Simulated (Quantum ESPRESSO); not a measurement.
## TiRh: zone-centre phonons under several settings

```
Rh Ti
1.0
     3.11520    0.00000    0.00000
     0.00000    3.11520    0.00000
     0.00000    0.00000    3.11520
Rh Ti
1 1
Direct
  0.00000 0.00000 0.00000
  0.50000 0.50000 0.50000
```

The cell comes from a database or a generator and needn't be the stable form of this composition.

All runs used Quantum ESPRESSO 7.5; k mesh 6 × 6 × 6; relaxed cell; no spin polarisation; cutoff 612 eV; occupations cold, width 0.2 eV.

```csv
level,potentials,volume (Å³/atom),lowest optical mode without the field (cm⁻¹)
LDA,GBRV 1.5 LDA,?,?
PBE,GBRV 1.5 PBE,15.06,178
PBEsol,GBRV 1.5 PBEsol,14.51,190
RPBE,GBRV 1.5 PBE,15.38,171
AM05,GBRV 1.5 PBE,14.49,195
revPBE,GBRV 1.5 PBE,15.29,173
vdW-DF-cx,GBRV 1.5 PBE,14.57,191
```

Question: What stands in the row left open?

Answer: Volume 14.15 Å³/atom; lowest optical mode without the field 191 cm⁻¹.

Caveats: the mesh is thin for the phonons of a metal; the potentials were made for another functional, which shifts forces and pressure (some runs).

For the row left open. Caveat: the k mesh is coarse; the mesh is thin for the phonons of a metal.

Wall time of the runs: PBEsol phonon run, 3 min; LDA phonon run, 3.1 min; revPBE phonon run, 3.1 min; PBE phonon run, 3.2 min; AM05 phonon run, 3.2 min; RPBE phonon run, 3.3 min; vdW-DF-cx phonon run, 7.4 min. They ran on one thread of Arm Neoverse V1. Each time covers all that its run computed. The hosts were shared with other jobs, which can slow a run.
